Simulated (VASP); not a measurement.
Input of a VASP 6.6.1 run:

INCAR

```
  PREC = Accurate
  ENCUT = 520
  EDIFF = 1E-6
  ISMEAR = 0
  SIGMA = 0.05
  LREAL = False
  LASPH = True
  NELM = 100
  ALGO = Normal
  ISIF = 2
  LWAVE = False
  LCHARG = True
  GGA = PS
  LELF = True
  LVHAR = True
  NBANDS = 15
```

The input KPOINTS:

```
Automatic mesh
0
Gamma
  6 6 6
```

Contents of POSCAR:

```
CsI
1.0
    4.5667000000      0.0000000000      0.0114167500
    0.0000000000      4.5667000000      0.0000000000
    0.0114167500      0.0000000000      4.5667000000
Cs I
1 1
Direct
    0.0000000000      0.0000000000      0.0000000000
    0.5000000000      0.5000000000      0.5000000000
```

Potentials or basis: VASP PAW PBE potentials, release 64 (Cs_sv, I).

The run is started by

```console
$ cat potpaw_PBE.64/Cs_sv/POTCAR potpaw_PBE.64/I/POTCAR > POTCAR
$ mpirun -np 1 vasp_std > vasp.out
```

Estimate the band gap on the k mesh.

3.70 eV, indirect (least direct gap 3.79 eV).

What does it give for the pressure?

-0.4 GPa.

Caveat: the PAW data sets were made with another functional, which shifts forces and pressure a little; spin-orbit coupling is left out, which moves the levels of the heavy elements. A k mesh can miss the band edges.

The PBEsol single point behind this (2 atoms in its input) needed 19 s of wall time on one MPI rank of Intel Xeon 6975P-C (Granite Rapids). The host was shared with other jobs, which can slow a run.
